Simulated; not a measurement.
# CrSBr (Pmmn): relaxation of cell and atoms with PBEsol

Aim: the relaxation of cell and atoms of CrSBr with PBEsol.

Program: an electronic-structure code. These are calculated values, not measurements. Logs are shortened: lines on timing, memory, paths and dates and some standing lists are left out, and cuts for length are marked.

### 1 The structure

The structure is orthorhombic, space group Pmmn (No. 59). Conventional cell: a = 3.540 Å, b = 4.755 Å, c = 8.394 Å, α = 90.00°, β = 90.00°, γ = 90.00°. Br (site symmetry mm2) is surrounded by 2 Cr at 2.51 Å. Around Cr (site symmetry mm2) lie 4 S at 2.39 to 2.42 Å and 2 Br at 2.51 Å. S (site symmetry mm2) has 4 Cr at 2.39 to 2.42 Å as nearest neighbours.

The cell is a database's computed one.

### 2 Relaxation of cell and atoms, PBEsol, collinear spin, ferromagnetic start

input.yaml

```yaml
crystal:
  lattice:
    - [3.54045614, 0.0, 0.0]
    - [0.0, 4.75547185, 0.0]
    - [0.0, 0.0, 8.39404235]
  atoms:
    - { symbol: Br, position: [0.5, 0.5, 0.33404214] }
    - { symbol: Br, position: [0.0, 0.0, 0.66595786] }
    - { symbol: Cr, position: [0.0, 0.5, 0.1212566], spin: 3.0 }
    - { symbol: Cr, position: [0.5, 0.0, 0.8787434], spin: 3.0 }
    - { symbol: S, position: [0.0, 0.0, 0.07049857] }
    - { symbol: S, position: [0.5, 0.5, 0.92950143] }
hamiltonian:
  xc: pbesol
  pseudopotentials: { kind: paw }
magnetization:
  spin_polarized: true
kpoints:
  mp_grid: { grid: [8, 6, 3] }
scf:
  occupations: { method: fermi_dirac, width: 0.05 }
output:
  forces: true
  stress: true
relax:
  f_tol: 0.01
  max_steps: 40
  cell: { stress_tol: 0.05 }
```

Potentials or basis: built-in PAW.

Launch:

```bash
> dft run input.yaml --threads 2 --pin off --max-ram 5632MiB --backend cpu --events-out ev --progress --plain --runs-dir out
```

Log:

```text
Warning: RAYON_NUM_THREADS=2 ignored (pool sized by the plan → 2); use --threads N
Engine: dft, aarch64-unknown-linux-gnu
Pseudopotentials: kind: paw
Pseudopotential: Br, paw, valence charge 7, recommended cutoff 420 eV (normal), Br.paw
Pseudopotential: Cr, paw, valence charge 14, recommended cutoff 420 eV (normal), Cr.paw
Pseudopotential: S, paw, valence charge 6, recommended cutoff 420 eV (normal), S.paw
Functional definition: PBEsol
  exchange = pbesol_x
  correlation = pbesol_c
Crystal: 6 atoms, lattice volume = 141.327 Å³
Basis set: ecut = 420 eV, 2721 PW (Γ), exchange–correlation on 48×64×120 points (8 copies of the dense FFT grid, shifted against one another)
Bands: 36, of which v1, the nominal top of the filled ones, is band 27 counted from 1 (26 counted from 0)
Symmetry: 8 space group operations
Space group: Pmmn (ITA 59), of the structure as read, at distance tolerance 5.2e-5 Å
Magnetic group: BNS 59.405 (UNI 503), of the structure as read, at distance tolerance 5.2e-5 Å
k-points: 40 of 144
Non-local potential: Br, projectors of the file, l = 0: 2, l = 1: 2, l = 2: 2
Non-local potential: Cr, projectors of the file, l = 0: 3, l = 1: 2, l = 2: 3, l = 3: 1
Non-local potential: S, projectors of the file, l = 0: 2, l = 1: 2, l = 2: 2
PAW form: soft (Blöchl's): semilocal exchange-correlation on the pseudo side does not see the compensation charge
PAW frozen core: Br, regenerated for the run's functional, and the local potential with it (the file was generated under x = pbe(κ = 0.804, μ = 0.2195149727645171), c = pbe(β = 0.06672455060314922))
PAW frozen core: Cr, regenerated for the run's functional, and the local potential with it (the file was generated under x = pbe(κ = 0.804, μ = 0.2195149727645171), c = pbe(β = 0.06672455060314922))
PAW frozen core: S, regenerated for the run's functional, and the local potential with it (the file was generated under x = pbe(κ = 0.804, μ = 0.2195149727645171), c = pbe(β = 0.06672455060314922))
PAW one-centre angular grid: Br, 110 points (default); XC on 64 Gauss nodes
PAW one-centre angular grid: Cr, 590 points (default); XC on 64 Gauss nodes
PAW one-centre angular grid: S, 110 points (default); XC on 64 Gauss nodes
Initial density: superposition of atomic densities (chi_scale 0.1, normalization cell, long waves kept (reshape's long-wave potential 0.92 eV rms))
Starting moments: Σ|m| = 6 μB on 2 of 6 sites
Initial wavefunctions: pseudopotential atomic-orbital guess
Functional: x = pbesol(κ = 0.804, μ = 0.12345679012345678), c = pbesol(β = 0.046)
SCF iter   1: F=—  HF=-13952.215804 eV  |F-HF|=—  |Δ(HF+E_count)|=         —  Δρ=4.55e-2 (↑4.55e-2 ↓3.59e-2)  dr2=5.42e1  dr2_m=2.75e-1  M=5.577 μB ∫|m|=6.158 μB  β_m=0.30  ethr=3.10e-3  ⟨swp⟩=9.8  Hψ=14769  notcnv=0
Mixer restart at iter 1: flushing history
preconditioner: auto → Kerker (q_TF=auto, 2.324 Å⁻¹)  [metal: Δε(μ)=0.002 eV  Ē_g=7.824 eV  σ=0.050 eV  W_gap=0.01  n_scr=30 (ndim 8)  ℏωp=19.3 eV  f_vac=0.092  D(μ)=4.56/eV (n_scr^D=38)]
spin=Collinear: Kerker preconditioning applied to the charge; magnetization (m = ρ↑ − ρ↓) channel mixes plain (no charge-response kernel on spin).
SCF iter   2: F=—  HF=-13948.932344 eV  |F-HF|=—  |Δ(HF+E_count)|=    3.28e0  Δρ=2.56e-2 (↑2.56e-2 ↓2.55e-2)  dr2=2.28e1  dr2_m=1.92e-1  M=5.961 μB ∫|m|=6.296 μB  β_m=0.49  ethr=3.10e-3  ⟨swp⟩=2.7  Hψ=4965  notcnv=0  defer=79
SCF iter   3: F=—  HF=-13946.353454 eV  |F-HF|=—  |Δ(HF+E_count)|=    2.58e0  Δρ=1.44e-2 (↑1.44e-2 ↓9.52e-3)  dr2=4.36e0  dr2_m=7.87e-2  M=6.000 μB ∫|m|=6.491 μB  β_m=0.51  ethr=3.10e-3  ⟨swp⟩=3.9  Hψ=6380  notcnv=0  defer=97
SCF iter   4: F=—  HF=-13945.749052 eV  |F-HF|=—  |Δ(HF+E_count)|=   6.04e-1  Δρ=6.51e-3 (↑5.85e-3 ↓6.51e-3)  dr2=1.28e0  dr2_m=6.68e-3  M=6.000 μB ∫|m|=6.571 μB  β_m=0.67  ethr=3.10e-3  ⟨swp⟩=2.4  Hψ=4204  notcnv=0  defer=108
SCF iter   5: F=—  HF=-13945.485919 eV  |F-HF|=—  |Δ(HF+E_count)|=   2.63e-1  Δρ=3.72e-3 (↑3.72e-3 ↓3.44e-3)  dr2=2.69e-1  dr2_m=2.14e-3  M=6.000 μB ∫|m|=6.651 μB  β_m=0.83  ethr=2.38e-3  ⟨swp⟩=3.1  Hψ=4572  notcnv=0  defer=108
SCF iter   6: F=—  HF=-13945.455840 eV  |F-HF|=—  |Δ(HF+E_count)|=         —  Δρ=2.01e-3 (↑1.46e-3 ↓2.01e-3)  dr2=4.94e-2  dr2_m=5.15e-4  M=6.000 μB ∫|m|=6.672 μB  β_m=0.83  ethr=4.99e-4  ⟨swp⟩=2.5  Hψ=4958  notcnv=0  defer=114
Mixer restart at iter 6: flushing history
[... 52 lines left out ...]
SCF iter   5: F=—  HF=-13945.531620 eV  |F-HF|=—  |Δ(HF+E_count)|=   2.66e-7  Δρ=3.69e-6 (↑3.69e-6 ↓1.61e-6)  dr2=1.30e-8  dr2_m=5.21e-9  M=6.000 μB ∫|m|=6.545 μB  β_m=0.89  ethr=4.76e-10  ⟨swp⟩=2.0  Hψ=4899  notcnv=0
SCF iter   6: F=—  HF=-13945.531620 eV  |F-HF|=—  |Δ(HF+E_count)|=   6.70e-9  Δρ=1.48e-6 (↑1.48e-6 ↓5.17e-7)  dr2=3.93e-9  dr2_m=3.71e-10  M=6.000 μB ∫|m|=6.545 μB  β_m=0.94  ethr=2.42e-11  ⟨swp⟩=2.0  Hψ=4777  notcnv=0
SCF iter   7: F=-13945.531620 eV  HF=-13945.531620 eV  |F-HF|=2.70e-9  |Δ(HF+E_count)|=   3.73e-9  Δρ=7.57e-7 (↑7.57e-7 ↓5.59e-7)  dr2=3.06e-9  dr2_m=1.55e-11  M=6.000 μB ∫|m|=6.545 μB  ethr=7.28e-12  ⟨swp⟩=2.1  Hψ=9843  notcnv=0
SCF 4 converged in 7 iterations: F = -13945.531620 eV  dr2 = 3.06e-9
relax step   4: F+E_penalty+E_count = -13945.53161969 eV  Δ(F+E_penalty+E_count) = -5.473e-5 eV  max|allowed force component| = 2.008e-3 eV/Å  Δτ_max = 0.0022 Å  P = -0.000 GPa  Ω = 136.063 Å³  energy of the carried Pulay correction = +9.154e-4 eV  (7 SCF iters, dr2 threshold 2.71e-8 eV, accepted)
Initial wavefunctions: pseudopotential atomic-orbital guess (no wavefunctions were taken with the density)
iter 1 solved again at ethr=9.68e-7 eV; its pass at ethr=3.10e-3 eV (dr2=5.23e-4 eV) is discarded
SCF iter   1: F=—  HF=-13945.530806 eV  |F-HF|=—  |Δ(HF+E_count)|=         —  Δρ=1.71e-5 (↑1.31e-5 ↓1.71e-5)  dr2=1.20e-7  dr2_m=7.85e-8  M=6.000 μB ∫|m|=6.545 μB  β_m=0.65  ethr=9.68e-7  ⟨swp⟩=4.1  Hψ=21725  notcnv=0
eigensolver tolerance schedule: the retry pair's looser diagonalisation over-reported the residual by 4362.63 of it (diagonalisation noise at an unbounded share of the residual, at the tolerance the schedule requests for it); recorded, not acted on — ethr = c·dr2/N_el stays at c = 1.0e-1
preconditioner: auto → Resta (q_TF=auto, 2.339 Å⁻¹)  ε∞=6.7  [insulator: Δε(μ)=0.351 eV  Ē_g=8.250 eV  σ=0.050 eV  W_gap=0.93  n_scr=26 (ndim 8)  ℏωp=19.6 eV  f_vac=0.117  D(μ)=0.05/eV (n_scr^D=0)  ε∞_Penn≈6.7]
spin=Collinear: Resta preconditioning applied to the charge; magnetization (m = ρ↑ − ρ↓) channel mixes plain (no charge-response kernel on spin).
SCF iter   2: F=—  HF=-13945.530799 eV  |F-HF|=—  |Δ(HF+E_count)|=   6.28e-6  Δρ=7.01e-6 (↑6.45e-6 ↓7.01e-6)  dr2=4.32e-8  dr2_m=1.48e-8  M=6.000 μB ∫|m|=6.545 μB  β_m=0.65  ethr=2.22e-10  ⟨swp⟩=3.8  Hψ=6983  notcnv=0
SCF iter   3: F=—  HF=-13945.530799 eV  |F-HF|=—  |Δ(HF+E_count)|=   6.12e-8  Δρ=1.31e-6 (↑1.31e-6 ↓6.26e-7)  dr2=1.32e-9  dr2_m=7.42e-10  M=6.000 μB ∫|m|=6.545 μB  β_m=0.62  ethr=7.99e-11  ⟨swp⟩=2.4  Hψ=5048  notcnv=0
SCF iter   4: F=—  HF=-13945.530799 eV  |F-HF|=—  |Δ(HF+E_count)|=   3.53e-9  Δρ=4.66e-7 (↑4.66e-7 ↓3.32e-7)  dr2=7.18e-10  dr2_m=7.92e-11  M=6.000 μB ∫|m|=6.545 μB  β_m=0.81  ethr=2.45e-12  ⟨swp⟩=2.0  Hψ=4971  notcnv=0
SCF iter   5: F=—  HF=-13945.530799 eV  |F-HF|=—  |Δ(HF+E_count)|=  5.46e-11  Δρ=3.36e-7 (↑3.36e-7 ↓1.04e-7)  dr2=1.43e-10  dr2_m=2.57e-11  M=6.000 μB ∫|m|=6.545 μB  β_m=0.76  ethr=1.33e-12  ⟨swp⟩=2.0  Hψ=5060  notcnv=0
SCF iter   6: F=—  HF=-13945.530799 eV  |F-HF|=—  |Δ(HF+E_count)|=  1.46e-11  Δρ=9.93e-8 (↑9.93e-8 ↓3.76e-8)  dr2=1.67e-11  dr2_m=1.76e-12  M=6.000 μB ∫|m|=6.545 μB  β_m=0.88  ethr=1.00e-12  ⟨swp⟩=1.7  Hψ=3248  notcnv=0
SCF iter   7: F=-13945.530799 eV  HF=-13945.530799 eV  |F-HF|=5.46e-12  |Δ(HF+E_count)|=    0.00e0  Δρ=3.71e-8 (↑3.71e-8 ↓3.11e-8)  dr2=8.59e-12  dr2_m=2.74e-14  M=6.000 μB ∫|m|=6.545 μB  ethr=1.00e-12  ⟨swp⟩=3.0  Hψ=9465  notcnv=0
SCF 5 converged in 7 iterations: F = -13945.530799 eV  dr2 = 8.59e-12
relax step   5: F+E_penalty+E_count = -13945.53079947 eV  Δ(F+E_penalty+E_count) = +8.202e-4 eV  max|allowed force component| = 2.108e-3 eV/Å  Δτ_max = 0.0000 Å  P = -0.004 GPa  Ω = 136.063 Å³  stress off target by 1.22e-2 GPa  SCF on the basis re-selected at this cell (its energy is not comparable with the rows above)  (7 SCF iters)
basis re-selected at this cell: Δ(F+E_penalty+E_count) = +8.202e-4 eV, ΔP = -0.003 GPa vs the last step (what re-selecting the basis moved, of the pressure what is left beyond the Pulay correction that the steps carried, after the strain that the cell walked since its last selection, with what the two solves' SCF thresholds leave and, on support functions, any second-order correction that the steps lacked; it is no measure of the basis error at this ecutwfc). This SCF's stress stands 1.22e-2 GPa from its target on what of the cell is left free (relax.cell.stress_tol is 5.00e-2 GPa) and its largest allowed force component is 2.11e-3 eV/Å (relax.f_tol is 1.00e-2 eV/Å): within both
SCF converged after 7 iterations
Magnetization: 6.0000 μB (30.0000 up, 24.0000 down)
Absolute magnetization: 6.5420 μB (∫|ρ↑−ρ↓|, with the PAW one-centre terms)
Spin contamination: 0.1112 ħ² per cell (⟨S²⟩ above its minimum at these occupations)
Per-site moments (μB) at R_I (Å): [(0.01998776696872831, 1.0260569238644772), (0.019987766968728584, 1.0260569238644777), (2.645945701790951, 0.9712967334394548), (2.6459457017909505, 0.9712967334394544), (-0.08079868205989861, 0.9712967334394544), (-0.08079868205989886, 0.9712967334394548)]
Free energy (F): -13945.530799 eV
Harris-Foulkes:  -13945.530799 eV  (|F-HF|=5.46e-12)
Internal energy: -13945.530174 eV  (E = F + TS)
E sigma→0 (E₀):  -13945.530487 eV
Entropy (-TS):   -0.000625 eV (-0.104 meV/atom)
Fermi energy:    6.266946 eV
--- Per-component energies (eV) ---
  E_band       = -667.470091
  E_kinetic    = 1164.952488
  E_local      = -6861.473544  (includes V_loc(G=0)·N_el)
  E_nonlocal   = 364.929784
  E_hartree    = 2957.495024
  E_xc         = -990.688966
  E_vxc        = -735.093760  (∫ρ·V_xc dr)
  E_paw        = -7912.817581  (= ΣΔE_a)
  E_vpaw       = -515.776086  (= ΣTr[D̂ρ^β])
  E_aug_tail   = 0.000740  (compensation charges beyond the density's cutoff)
  E_ewald      = -2668.556557
  E_core_change = 0.628438  (= ΣΔE_core)
  E_smearing   = -0.000625  (= −TS)
  E_closure    = 0.000000  (closes the sum)
  Σ components = -13945.530799   (vs F -13945.530799, Δ=0.00e0)
--- Forces (eV/Å), atoms counted from 1 ---
  atom   1  Br     0.00000000     0.00000000    -0.00180040
  atom   2  Br     0.00000000     0.00000000     0.00180040
  atom   3  Cr     0.00000000     0.00000000     0.00041124
  atom   4  Cr     0.00000000     0.00000000    -0.00041124
  atom   5  S      0.00000000     0.00000000     0.00210785
  atom   6  S      0.00000000     0.00000000    -0.00210785
  max |Σ_I F_I| component: 4.34e-19 eV/Å
--- Stress (GPa, compression-positive) ---
        0.006621       0.000000       0.000000
        0.000000      -0.012205       0.000000
        0.000000       0.000000      -0.006003
  P = ⅓ Tr σ = -0.0039 GPa (-0.039 kbar)
--- Relaxed structure (4 steps of the walk, 4 accepted, 1 SCFs on fresh bases) ---
  F+E_penalty+E_count = -13945.53079947 eV   max|allowed force component| = 2.108e-3 eV/Å   (the final SCF, on the basis selected at the relaxed cell)
  cell:  # Å, volume = 136.0628 Å³
    - [3.4870615972788044, 0.0, 0.0]
    - [0.0, 4.661229189085603, 0.0]
    - [0.0, 0.0, 8.371039904726569]
  atoms:
    - { symbol: Br, position: [0.5, 0.49999999999999994, 0.33351802905840383] }
    - { symbol: Br, position: [0.0, 0.0, 0.666481970941596] }
    - { symbol: Cr, position: [0.0, 0.49999999999999994, 0.12158896566698561] }
    - { symbol: Cr, position: [0.5, 0.0, 0.8784110343330143] }
    - { symbol: S, position: [0.0, 0.0, 0.06746364604201907] }
    - { symbol: S, position: [0.5, 0.49999999999999994, 0.9325363539579807] }
```

Wall time 65 s (2 threads of Arm Neoverse V1, shared host); peak memory 0.61 GiB.

What came out:

| Property | Result |
| --- | --- |
| Free energy | -13945.5308 eV |
| Relaxed volume | 22.68 Å³/atom |
| Relaxed cell | a = 3.487 Å, b = 4.661 Å, c = 8.371 Å, α = 90.00°, β = 90.00°, γ = 90.00° |
| Space group after relaxing (to 0.05 Å) | Pmmn (No. 59) |
| Energy gained by relaxing | 10.2 meV/atom |
| Ionic steps | 5 |
| Pressure after relaxing | 0.0 GPa |
| Net moment | 6.00 μB per cell |
| Absolute moment | 6.54 μB per cell |
| Site moments | Br +0.02; Cr +2.65; S -0.08 μB |

Forces in eV/Å, atoms in the order of the input:
```
Br   0.000  0.000 -0.002
Br   0.000  0.000  0.002
Cr   0.000  0.000  0.000
Cr   0.000  0.000  0.000
S    0.000  0.000  0.002
S    0.000  0.000 -0.002
```

The path:
| step | energy change (eV) | largest force (eV/Å) | volume (Å³) |
| --- | --- | --- | --- |
| 1 | 0.0000 | 0.3416 | 141.33 |
| 2 | -0.0577 | 0.1818 | 137.09 |
| 3 | -0.0622 | 0.0145 | 136.06 |
| 4 | -0.0623 | 0.0020 | 136.06 |
| 5 | -0.0615 | 0.0021 | 136.06 |

Final structure:
```xyz
6
Lattice="3.4871 0.0000 0.0000 0.0000 4.6612 0.0000 0.0000 0.0000 8.3710" Properties=species:S:1:pos:R:3 pbc="T T T"
Br    1.7435    2.3306    2.7919
Br    0.0000    0.0000    5.5791
Cr    0.0000    2.3306    1.0178
Cr    1.7435    0.0000    7.3532
S     0.0000    0.0000    0.5647
S     1.7435    2.3306    7.8063
```

Caveat: the plane-wave basis is chosen anew once the cell has moved, so the energies of steps on either side of that aren't comparable; only a ferromagnetic start was run, and an antiferromagnetic order may lie lower in energy; the PAW data sets come from PBE, with cores solved anew for the run's functional, which leaves a small shift of forces and pressure.
